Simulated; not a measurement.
# Y₂C₃, one structure, two calculations

Cell: a Materials Project structure (computed, not necessarily an observed phase).

Space group I-43d (No. 220); a = 8.2400 Å.

```
site  Wyckoff  site symmetry       x       y       z
   Y      16c            .3.  0.3003  0.3003  0.3003
   C      24d            2..  0.0000  0.7500  0.0442
```

One atom of each set is listed; the run and its k-mesh use a cell of 20 atoms with edges of 7.14, 7.14, 7.14 Å.

First run. Method: Kohn–Sham DFT, PBE, plane waves and PAW, scalar-relativistic, 420 eV cutoff, Γ-centred 5×5×5 k-points, Fermi–Dirac smearing 0.05 eV.

```json
{"site": "Y", "V_zz (10²¹ V/m²)": "-6.22", "η": "0.00"}
{"site": "C", "V_zz (10²¹ V/m²)": "-4.03", "η": "0.41"}
```

Second run. The same atoms and settings, except that spin–orbit coupling is included (fully relativistic PAW files) and the mesh is 6×6×6.

**Question.** What does the second run give?

**Answer.** 

| site | V_zz | η | change of V_zz |
| --- | --- | --- | --- |
| Y | -6.21 | 0.00 | +0.01 |
| C | -4.03 | 0.42 | 0.00 |

No V_zz moves by more than 0.01.

Run times: of two timed runs behind this (inputs of 20 atoms), the shorter took 22 s of wall time and the longer 4.2 min, on one thread of Intel Xeon 6975P-C (Granite Rapids). The hosts were shared, so the times are rough. The program was a development build.
